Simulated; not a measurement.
# CrPdO2 (R-3m): further runs, part 2 of 3

### 3 Relaxation of cell and atoms, revPBE, collinear spin, ferromagnetic start

File input.yaml:

```yaml
crystal:
  lattice:
    - [1.4720562901, 0.8498920953, 6.0193976397]
    - [-1.4720562901, 0.8498920953, 6.0193976397]
    - [0.0, -1.6997841907, 6.0193976397]
  atoms:
    - { symbol: Pd, position: [0.0, 0.0, 0.0] }
    - { symbol: Cr, position: [0.5, 0.5, 0.5], spin: 3.0 }
    - { symbol: O, position: [0.11132591, 0.11132591, 0.11132591] }
    - { symbol: O, position: [0.88867409, 0.88867409, 0.88867409] }
hamiltonian:
  xc: revpbe
  pseudopotentials: { kind: paw }
magnetization:
  spin_polarized: true
kpoints:
  mp_grid: { grid: [10, 10, 10] }
scf:
  occupations: { method: fermi_dirac, width: 0.05 }
output:
  forces: true
  stress: true
relax:
  f_tol: 0.01
  max_steps: 40
  cell: { stress_tol: 0.05 }
```

Potentials or basis: built-in PAW.

Run with:

```bash
> dft run input.yaml --threads 2 --pin off --max-ram 5632MiB --backend cpu --events-out ev --progress --plain --runs-dir out
```

The program printed:

```text
Warning: RAYON_NUM_THREADS=2 ignored (pool sized by the plan → 2); use --threads N
basis.fft_grid_basis auto: the FFT boxes are laid along the combinations [[1, 0, -1], [0, 1, -1], [0, 0, 1]] of the cell's own vectors, 2.944, 2.944 and 6.255 Å long. The dense box has 20×20×45 points. Along the cell's own vectors, as sized, it would have 45×45×45, 5.06 times as many. Of the 12 symmetry operations that the crystal satisfies within crystal.symmetry.tolerance (time reversal apart; of a slab, those that keep its plane) the dense box along the cell's own vectors carries 12, and the one as laid loses 8 of those. basis.fft_grid_basis: typed keeps the cell's own vectors: state it where this run's energies or levels are differenced outside the engine with another run's, or held beside a run that keeps those vectors.
Engine: dft, x86_64-unknown-linux-gnu
Pseudopotentials: kind: paw
Pseudopotential: Pd, paw, valence charge 18, recommended cutoff 420 eV (normal), Pd.paw
Pseudopotential: Cr, paw, valence charge 14, recommended cutoff 420 eV (normal), Cr.paw
Pseudopotential: O, paw, valence charge 6, recommended cutoff 420 eV (normal), O.paw
Functional definition: revPBE
  parameter kappa = 1.245
  parameter beta = 0.06672455060314922
  exchange = pbe_x(kappa = kappa, mu = beta*pi^2/3)
  correlation = pbe_c(beta = beta)
Crystal: 4 atoms, lattice volume = 45.185 Å³
Basis set: ecut = 420 eV, 885 PW (Γ), FFT grids on a1−a3, a2−a3, a3, exchange–correlation on 40×40×90 points (8 copies of the dense FFT grid, shifted against one another)
Bands: 29, of which v1, the nominal top of the filled ones, is band 22 counted from 1 (21 counted from 0)
Symmetry: 12 space group operations
Space group: R-3m (ITA 166), of the structure as read, at distance tolerance 3.6e-5 Å
Magnetic group: BNS 166.97 (UNI 1327), of the structure as read, at distance tolerance 3.6e-5 Å
k-points: 116 of 1000
Non-local potential: Pd, projectors of the file, l = 0: 2, l = 1: 2, l = 2: 2, l = 3: 1
Non-local potential: Cr, projectors of the file, l = 0: 3, l = 1: 2, l = 2: 3, l = 3: 1
Non-local potential: O, projectors of the file, l = 0: 2, l = 1: 2, l = 2: 1
PAW form: soft (Blöchl's): semilocal exchange-correlation on the pseudo side does not see the compensation charge
[... 126 lines left out ...]
Fermi energy:    12.944754 eV
--- Per-component energies (eV) ---
  E_band       = -456.278997
  E_kinetic    = 1201.969645
  E_local      = -4316.947446  (includes V_loc(G=0)·N_el)
  E_nonlocal   = 392.726765
  E_hartree    = 1739.314340
  E_xc         = -453.651222
  E_vxc        = -574.030732  (∫ρ·V_xc dr)
  E_paw        = -5273.013407  (= ΣΔE_a)
  E_vpaw       = -638.631473  (= ΣTr[D̂ρ^β])
  E_aug_tail   = 0.005449  (compensation charges beyond the density's cutoff)
  E_ewald      = -4787.443182
  E_core_change = -0.145533  (= ΣΔE_core)
  E_smearing   = -0.009365  (= −TS)
  E_closure    = -0.000000  (closes the sum)
  Σ components = -11497.193956   (vs F -11497.193956, Δ=0.00e0)
--- Forces (eV/Å), atoms counted from 1 ---
  atom   1  Pd    -0.00000000     0.00000000     0.00000000
  atom   2  Cr     0.00000000     0.00000000    -0.00000000
  atom   3  O      0.00000000     0.00000000    -0.00150015
  atom   4  O      0.00000000    -0.00000000     0.00150015
  max |Σ_I F_I| component: 2.05e-30 eV/Å
--- Stress (GPa, compression-positive) ---
        0.031920       0.000000       0.000000
        0.000000       0.031920       0.000000
        0.000000       0.000000      -0.004385
  P = ⅓ Tr σ = 0.0198 GPa (0.198 kbar)
--- Relaxed structure (5 steps of the walk, 5 accepted, 2 SCFs on fresh bases) ---
  F+E_penalty+E_count = -11497.19395618 eV   max|allowed force component| = 1.500e-3 eV/Å   (the final SCF, on the basis selected at the relaxed cell)
  cell:  # Å, volume = 47.2128 Å³
    - [1.4984548825176363, 0.86513332977326, 6.069901783212379]
    - [-1.4984548825176363, 0.86513332977326, 6.069901783212379]
    - [-4.367259275848516e-34, -1.7302666595969387, 6.069901783205193]
  atoms:
    - { symbol: Pd, position: [-2.2890002344659716e-20, -2.2890002344659966e-20, -2.2890002344922034e-20] }
    - { symbol: Cr, position: [0.5000000000000001, 0.5000000000000001, 0.5000000000000001] }
    - { symbol: O, position: [0.11215053255153018, 0.11215053255153018, 0.11215053255153018] }
    - { symbol: O, position: [0.8878494674484698, 0.8878494674484698, 0.8878494674484698] }
```

Run time: 30 s. Hardware: 2 threads of Intel Xeon 6975P-C (Granite Rapids), shared host; peak memory 0.59 GiB.

Results:

```
Free energy                            : -11497.1940 eV
Relaxed volume                         : 11.80 Å³/atom
Relaxed cell                           : a = 6.312 Å, b = 6.312 Å, c = 6.312 Å, α = 27.47°, β = 27.47°, γ = 27.47°
Space group after relaxing (to 0.05 Å) : R-3m (No. 166)
Energy gained by relaxing              : 11.7 meV/atom
Ionic steps                            : 7
Pressure after relaxing                : 0.0 GPa
Net moment                             : 2.82 μB per cell
Absolute moment                        : 3.01 μB per cell
Site moments                           : Pd -0.03; Cr +2.36; O -0.01 μB
```

Step by step:
```csv
step,energy change (eV),largest force (eV/Å),volume (Å³)
1,0.0000,0.1034,45.18
2,-0.0363,0.0461,46.61
3,-0.0383,0.0198,47.08
4,-0.0382,0.0027,47.13
5,-0.0467,0.0023,47.13
6,-0.0465,0.0014,47.21
7,-0.0468,0.0015,47.21
```

Final structure:
```xyz
4
Lattice="1.4985 0.8651 6.0699 -1.4985 0.8651 6.0699 0.0000 -1.7303 6.0699" Properties=species:S:1:pos:R:3 pbc="T T T"
Pd    0.0000    0.0000    0.0000
Cr    0.0000    0.0000    9.1049
O     0.0000    0.0000    2.0422
O     0.0000    0.0000   16.1675
```

Caveat: the plane-wave basis is chosen anew once the cell has moved, so the energies of steps on either side of that aren't comparable; the pressure holds a Pulay correction of +0.5 GPa for the finite cutoff; a cell with one magnetic atom can't hold antiferromagnetic order, which such compounds often take; the PAW data sets come from PBE, with cores solved anew for the run's functional, which leaves a small shift of forces and pressure.

### 4 Relaxation of cell and atoms, BLYP, collinear spin, ferromagnetic start

input.yaml, as its differences from that of step 3:

```diff
@@ -11,3 +11,3 @@
 hamiltonian:
-  xc: revpbe
+  xc: blyp
   pseudopotentials: { kind: paw }
```

Potentials or basis: built-in PAW.

Run with:

```bash
> dft run input.yaml --threads 2 --pin off --max-ram 5632MiB --backend cpu --events-out ev --progress --plain --runs-dir out
```

The program printed:

```text
Warning: RAYON_NUM_THREADS=2 ignored (pool sized by the plan → 2); use --threads N
basis.fft_grid_basis auto: the FFT boxes are laid along the combinations [[1, 0, -1], [0, 1, -1], [0, 0, 1]] of the cell's own vectors, 2.944, 2.944 and 6.255 Å long. The dense box has 20×20×45 points. Along the cell's own vectors, as sized, it would have 45×45×45, 5.06 times as many. Of the 12 symmetry operations that the crystal satisfies within crystal.symmetry.tolerance (time reversal apart; of a slab, those that keep its plane) the dense box along the cell's own vectors carries 12, and the one as laid loses 8 of those. basis.fft_grid_basis: typed keeps the cell's own vectors: state it where this run's energies or levels are differenced outside the engine with another run's, or held beside a run that keeps those vectors.
Engine: dft, x86_64-unknown-linux-gnu
Pseudopotentials: kind: paw
Pseudopotential: Pd, paw, valence charge 18, recommended cutoff 420 eV (normal), Pd.paw
Pseudopotential: Cr, paw, valence charge 14, recommended cutoff 420 eV (normal), Cr.paw
Pseudopotential: O, paw, valence charge 6, recommended cutoff 420 eV (normal), O.paw
Functional definition: BLYP
  parameter beta = 0.0042
  parameter a = 0.04918
  parameter b = 0.132
  parameter c = 0.2533
  parameter d = 0.349
  exchange = b88_x(beta = beta)
  correlation = lyp_c(a = a, b = b, c = c, d = d)
Crystal: 4 atoms, lattice volume = 45.185 Å³
Basis set: ecut = 420 eV, 885 PW (Γ), FFT grids on a1−a3, a2−a3, a3, exchange–correlation on 40×40×90 points (8 copies of the dense FFT grid, shifted against one another)
Bands: 29, of which v1, the nominal top of the filled ones, is band 22 counted from 1 (21 counted from 0)
Symmetry: 12 space group operations
Space group: R-3m (ITA 166), of the structure as read, at distance tolerance 3.6e-5 Å
Magnetic group: BNS 166.97 (UNI 1327), of the structure as read, at distance tolerance 3.6e-5 Å
k-points: 116 of 1000
Non-local potential: Pd, projectors of the file, l = 0: 2, l = 1: 2, l = 2: 2, l = 3: 1
Non-local potential: Cr, projectors of the file, l = 0: 3, l = 1: 2, l = 2: 3, l = 3: 1
Non-local potential: O, projectors of the file, l = 0: 2, l = 1: 2, l = 2: 1
PAW form: soft (Blöchl's): semilocal exchange-correlation on the pseudo side does not see the compensation charge
PAW frozen core: Pd, regenerated for the run's functional, and the local potential with it (the file was generated under x = pbe(κ = 0.804, μ = 0.2195149727645171), c = pbe(β = 0.06672455060314922))
PAW frozen core: Cr, regenerated for the run's functional, and the local potential with it (the file was generated under x = pbe(κ = 0.804, μ = 0.2195149727645171), c = pbe(β = 0.06672455060314922))
PAW frozen core: O, regenerated for the run's functional, and the local potential with it (the file was generated under x = pbe(κ = 0.804, μ = 0.2195149727645171), c = pbe(β = 0.06672455060314922))
PAW one-centre angular grid: Pd, 590 points (default); XC on 64 Gauss nodes
PAW one-centre angular grid: Cr, 590 points (default); XC on 64 Gauss nodes
PAW one-centre angular grid: O, 110 points (default); XC on 64 Gauss nodes
Initial density: superposition of atomic densities (chi_scale 0.1, normalization cell, long waves kept (reshape's long-wave potential 0.23 eV rms))
Starting moments: Σ|m| = 3 μB on 1 of 4 sites
Initial wavefunctions: pseudopotential atomic-orbital guess
Functional: x = b88, c = lyp
SCF iter   1: F=—  HF=-11513.026391 eV  |F-HF|=—  |Δ(HF+E_count)|=         —  Δρ=7.38e-2 (↑7.38e-2 ↓5.85e-2)  dr2=8.05e0  dr2_m=2.87e-1  M=2.725 μB ∫|m|=2.893 μB  β_m=0.30  ethr=3.10e-3  ⟨swp⟩=5.6  Hψ=24210  notcnv=0
Mixer restart at iter 1: flushing history
preconditioner: auto → Kerker (q_TF=auto, 2.716 Å⁻¹)  [metal: Δε(μ)=0.022 eV  Ē_g=10.478 eV  σ=0.050 eV  W_gap=0.11  n_scr=16 (ndim 8)  ℏωp=29.2 eV  f_vac=0.000  D(μ)=1.39/eV (n_scr^D=4)]
spin=Collinear: Kerker preconditioning applied to the charge; magnetization (m = ρ↑ − ρ↓) channel mixes plain (no charge-response kernel on spin).
SCF iter   2: F=—  HF=-11512.099028 eV  |F-HF|=—  |Δ(HF+E_count)|=   9.27e-1  Δρ=4.09e-2 (↑4.09e-2 ↓3.44e-2)  dr2=1.42e0  dr2_m=1.77e-1  M=2.808 μB ∫|m|=2.962 μB  β_m=0.43  ethr=3.10e-3  ⟨swp⟩=2.0  Hψ=11443  notcnv=0  defer=160
[... 110 lines left out ...]
SCF iter   3: F=—  HF=-11511.927109 eV  |F-HF|=—  |Δ(HF+E_count)|=   2.72e-6  Δρ=2.35e-5 (↑2.35e-5 ↓1.62e-5)  dr2=5.25e-7  dr2_m=1.59e-8  M=2.815 μB ∫|m|=2.950 μB  β_m=0.35  ethr=5.22e-10  ⟨swp⟩=2.0  Hψ=9526  notcnv=0
SCF iter   4: F=—  HF=-11511.927113 eV  |F-HF|=—  |Δ(HF+E_count)|=   4.49e-6  Δρ=3.99e-6 (↑3.99e-6 ↓2.91e-6)  dr2=3.69e-9  dr2_m=2.09e-10  M=2.815 μB ∫|m|=2.950 μB  β_m=0.36  ethr=5.22e-10  ⟨swp⟩=2.1  Hψ=9070  notcnv=0
SCF iter   5: F=—  HF=-11511.927113 eV  |F-HF|=—  |Δ(HF+E_count)|=   2.70e-7  Δρ=8.62e-7 (↑8.62e-7 ↓7.80e-7)  dr2=2.78e-10  dr2_m=2.54e-11  M=2.815 μB ∫|m|=2.950 μB  β_m=0.51  ethr=8.40e-12  ⟨swp⟩=2.3  Hψ=10176  notcnv=0
SCF iter   6: F=—  HF=-11511.927113 eV  |F-HF|=—  |Δ(HF+E_count)|=   7.56e-9  Δρ=2.35e-7 (↑2.17e-7 ↓2.35e-7)  dr2=8.18e-11  dr2_m=3.90e-12  M=2.815 μB ∫|m|=2.950 μB  β_m=0.58  ethr=1.00e-12  ⟨swp⟩=2.1  Hψ=9495  notcnv=0
SCF iter   7: F=—  HF=-11511.927113 eV  |F-HF|=—  |Δ(HF+E_count)|=  1.75e-10  Δρ=1.44e-7 (↑1.44e-7 ↓7.66e-8)  dr2=9.41e-12  dr2_m=1.79e-12  M=2.815 μB ∫|m|=2.950 μB  β_m=0.55  ethr=1.00e-12  ⟨swp⟩=2.0  Hψ=8685  notcnv=0
SCF iter   8: F=—  HF=-11511.927113 eV  |F-HF|=—  |Δ(HF+E_count)|=  5.28e-11  Δρ=3.96e-8 (↑3.96e-8 ↓3.57e-8)  dr2=2.62e-12  dr2_m=8.26e-14  M=2.815 μB ∫|m|=2.950 μB  β_m=0.66  ethr=1.00e-12  ⟨swp⟩=1.0  Hψ=6728  notcnv=0
SCF iter   9: F=-11511.927113 eV  HF=-11511.927113 eV  |F-HF|=1.46e-11  |Δ(HF+E_count)|=  1.64e-11  Δρ=8.50e-8 (↑8.50e-8 ↓4.80e-8)  dr2=1.35e-11  dr2_m=2.55e-13  M=2.815 μB ∫|m|=2.950 μB  ethr=1.00e-12  ⟨swp⟩=2.0  Hψ=17953  notcnv=0
SCF 8 converged in 9 iterations: F = -11511.927113 eV  dr2 = 1.35e-11
relax step   8: F+E_penalty+E_count = -11511.92711332 eV  Δ(F+E_penalty+E_count) = -9.598e-4 eV  max|allowed force component| = 2.255e-4 eV/Å  Δτ_max = 0.0000 Å  P = +0.012 GPa  Ω = 48.099 Å³  stress off target by 1.64e-2 GPa  SCF on the basis re-selected at this cell (its energy is not comparable with the rows above)  (9 SCF iters)
basis re-selected at this cell: Δ(F+E_penalty+E_count) = -9.598e-4 eV, ΔP = +0.011 GPa vs the last step (what re-selecting the basis moved, of the pressure what is left beyond the Pulay correction that the steps carried, after the strain that the cell walked since its last selection, with what the two solves' SCF thresholds leave and, on support functions, any second-order correction that the steps lacked; it is no measure of the basis error at this ecutwfc). This SCF's stress stands 1.64e-2 GPa from its target on what of the cell is left free (relax.cell.stress_tol is 5.00e-2 GPa) and its largest allowed force component is 2.26e-4 eV/Å (relax.f_tol is 1.00e-2 eV/Å): within both
SCF converged after 9 iterations
Magnetization: 2.8146 μB (23.4073 up, 20.5927 down)
Absolute magnetization: 2.9513 μB (∫|ρ↑−ρ↓|, with the PAW one-centre terms)
Spin contamination: 0.1302 ħ² per cell (⟨S²⟩ above its minimum at these occupations)
Per-site moments (μB) at R_I (Å): [(-0.026252845940125277, 0.8496610725086914), (2.358189844081949, 0.8269792292879051), (0.008543237528084061, 0.8269792292879062), (0.008543237528083935, 0.8269792292879051)]
Free energy (F): -11511.927113 eV
Harris-Foulkes:  -11511.927113 eV  (|F-HF|=1.46e-11)
Internal energy: -11511.917218 eV  (E = F + TS)
E sigma→0 (E₀):  -11511.922166 eV
Entropy (-TS):   -0.009895 eV (-2.474 meV/atom)
Fermi energy:    12.820087 eV
--- Per-component energies (eV) ---
  E_band       = -456.445463
  E_kinetic    = 1201.433139
  E_local      = -4370.340867  (includes V_loc(G=0)·N_el)
  E_nonlocal   = 394.783944
  E_hartree    = 1760.247677
  E_xc         = -447.112263
  E_vxc        = -565.181458  (∫ρ·V_xc dr)
  E_paw        = -5294.363013  (= ΣΔE_a)
  E_vpaw       = -637.641044  (= ΣTr[D̂ρ^β])
  E_aug_tail   = 0.005405  (compensation charges beyond the density's cutoff)
  E_ewald      = -4756.678368
  E_core_change = 0.107127  (= ΣΔE_core)
  E_smearing   = -0.009895  (= −TS)
  E_closure    = 0.000000  (closes the sum)
  Σ components = -11511.927113   (vs F -11511.927113, Δ=0.00e0)
--- Forces (eV/Å), atoms counted from 1 ---
  atom   1  Pd     0.00000000     0.00000000    -0.00000000
  atom   2  Cr     0.00000000    -0.00000000     0.00000000
  atom   3  O      0.00000000    -0.00000000     0.00022551
  atom   4  O     -0.00000000     0.00000000    -0.00022551
  max |Σ_I F_I| component: 2.71e-20 eV/Å
--- Stress (GPa, compression-positive) ---
        0.016360       0.000000      -0.000000
        0.000000       0.016360       0.000000
       -0.000000       0.000000       0.002232
  P = ⅓ Tr σ = 0.0117 GPa (0.117 kbar)
--- Relaxed structure (6 steps of the walk, 6 accepted, 2 SCFs on fresh bases) ---
  F+E_penalty+E_count = -11511.92711332 eV   max|allowed force component| = 2.255e-4 eV/Å   (the final SCF, on the basis selected at the relaxed cell)
  cell:  # Å, volume = 48.0985 Å³
    - [1.5077734677399586, 0.8705134174597299, 6.107573975705017]
    - [-1.5077734677399586, 0.8705134174597299, 6.107573975705017]
    - [-3.2264319935892916e-33, -1.7410268349701914, 6.107573975697786]
  atoms:
    - { symbol: Pd, position: [-1.5009837604497417e-20, -1.5009837604497937e-20, -1.5009837600343457e-20] }
    - { symbol: Cr, position: [0.5000000000000001, 0.5000000000000001, 0.5000000000000001] }
    - { symbol: O, position: [0.11241694473109412, 0.11241694473109412, 0.11241694473109413] }
    - { symbol: O, position: [0.8875830552689058, 0.8875830552689058, 0.887583055268906] }
```

Wall time 35 s (2 threads of Intel Xeon 6975P-C (Granite Rapids), shared host); peak memory 0.59 GiB.

What came out:

```
Free energy                            : -11511.9271 eV
Relaxed volume                         : 12.02 Å³/atom
Relaxed cell                           : a = 6.351 Å, b = 6.351 Å, c = 6.351 Å, α = 27.47°, β = 27.47°, γ = 27.47°
Space group after relaxing (to 0.05 Å) : R-3m (No. 166)
Energy gained by relaxing              : 24.3 meV/atom
Ionic steps                            : 8
Pressure after relaxing                : 0.0 GPa
Net moment                             : 2.81 μB per cell
Absolute moment                        : 2.95 μB per cell
Site moments                           : Pd -0.03; Cr +2.36; O +0.01 μB
```

The path:
| step | energy change (eV) | largest force (eV/Å) | volume (Å³) |
| --- | --- | --- | --- |
| 1 | 0.0000 | 0.1565 | 45.18 |
| 2 | -0.0755 | 0.0683 | 47.26 |
| 3 | -0.0798 | 0.0215 | 47.85 |
| 4 | -0.0797 | 0.0015 | 47.92 |
| 5 | -0.0968 | 0.0001 | 47.92 |
| 6 | -0.0964 | 0.0030 | 48.08 |
| 7 | -0.0964 | 0.0002 | 48.10 |
| 8 | -0.0973 | 0.0002 | 48.10 |

Final structure:
```cif
data_structure
_symmetry_space_group_name_H-M 'P 1'
_symmetry_Int_Tables_number 1
_cell_length_a 6.3509
_cell_length_b 6.3509
_cell_length_c 6.3509
_cell_angle_alpha 27.468
_cell_angle_beta 27.468
_cell_angle_gamma 27.468
_cell_volume 48.10
loop_
_atom_site_label
_atom_site_type_symbol
_atom_site_fract_x
_atom_site_fract_y
_atom_site_fract_z
_atom_site_occupancy
Pd1 Pd 0.00000 0.00000 0.00000 1
Cr1 Cr 0.50000 0.50000 0.50000 1
O1 O 0.11242 0.11242 0.11242 1
O2 O 0.88758 0.88758 0.88758 1
```

Caveat: the plane-wave basis is chosen anew once the cell has moved, so the energies of steps on either side of that aren't comparable; the pressure holds a Pulay correction of +0.7 GPa for the finite cutoff; a cell with one magnetic atom can't hold antiferromagnetic order, which such compounds often take; the PAW data sets come from PBE, with cores solved anew for the run's functional, which leaves a small shift of forces and pressure.

### 5 Single point, PBE, collinear spin, ferromagnetic start

input.yaml, as its differences from that of step 4:

```diff
@@ -11,3 +11,3 @@
 hamiltonian:
-  xc: blyp
+  xc: pbe
   pseudopotentials: { kind: paw }
@@ -18,3 +18,3 @@
 scf:
-  occupations: { method: fermi_dirac, width: 0.05 }
+  occupations: { method: gaussian, width: 0.012 }
 output:
@@ -22,5 +22,2 @@
   stress: true
-relax:
-  f_tol: 0.01
-  max_steps: 40
-  cell: { stress_tol: 0.05 }
+  eigenvalues: true
```

Run with:

```bash
> dft run input.yaml --threads 2 --pin off --max-ram 5632MiB --backend cpu --events-out ev --progress --plain --runs-dir out
```

Run time: 5.6 s. Hardware: 2 threads of Intel Xeon 6975P-C (Granite Rapids), shared host; peak memory 0.56 GiB.

Results (log left out):

| Property | Result |
| --- | --- |
| Free energy | -11485.9206 eV |
| Pressure | 3.7 GPa |
| Largest force | 0.146 eV/Å |
| Band gap on the k mesh | none (metal or under the smearing width) |
| Net moment | 2.80 μB per cell |
| Absolute moment | 2.96 μB per cell |
| Site moments | Pd -0.03; Cr +2.31; O +0.01 μB |

Forces on the atoms (eV/Å):
```
Pd   0.000  0.000  0.000
Cr   0.000  0.000  0.000
O    0.000  0.000  0.146
O    0.000  0.000 -0.146
```

Stress tensor (GPa, compression positive):
```
3.46 0.00 0.00
0.00 3.46 0.00
0.00 0.00 4.05
```

Levels at points of the mesh, in eV from the Fermi level:
Spin up:
```csv
k point,band 20,band 21,band 22,band 23,band 24,band 25,band 26,band 27
"(0.00, 0.00, 0.00)",-1.63,-1.63,-1.14,-1.14,-0.74,2.79,3.03,3.03
"(0.00, 0.00, -0.50)",-1.21,-0.59,-0.45,-0.37,0.72,2.44,2.74,3.47
"(0.00, -0.50, -0.50)",-1.35,-0.59,-0.45,-0.41,0.67,2.71,2.98,3.39
"(-0.50, -0.50, -0.50)",-1.31,-1.31,-0.75,-0.75,-0.21,2.78,2.78,4.00
```
Spin down:
```csv
k point,band 19,band 20,band 21,band 22,band 23,band 24
"(0.00, 0.00, 0.00)",-2.34,-1.39,-1.39,1.66,1.69,1.69
"(0.00, 0.00, -0.50)",-1.20,-0.49,0.73,1.16,2.67,2.68
"(0.00, -0.50, -0.50)",-1.49,-0.49,0.12,1.87,2.69,2.73
"(-0.50, -0.50, -0.50)",-2.34,-0.76,-0.76,1.67,1.67,2.59
```

Caveat: the pressure holds a Pulay correction of +0.6 GPa for the finite cutoff; a cell with one magnetic atom can't hold antiferromagnetic order, which such compounds often take; semilocal functionals often make such compounds metallic where correlation or magnetic order opens a gap, which also shifts bond lengths. With open d or f shells a metallic result of PBE can be an artefact of self-interaction; +U or a hybrid may open a gap.

(Part 2 of 3 ends here.)
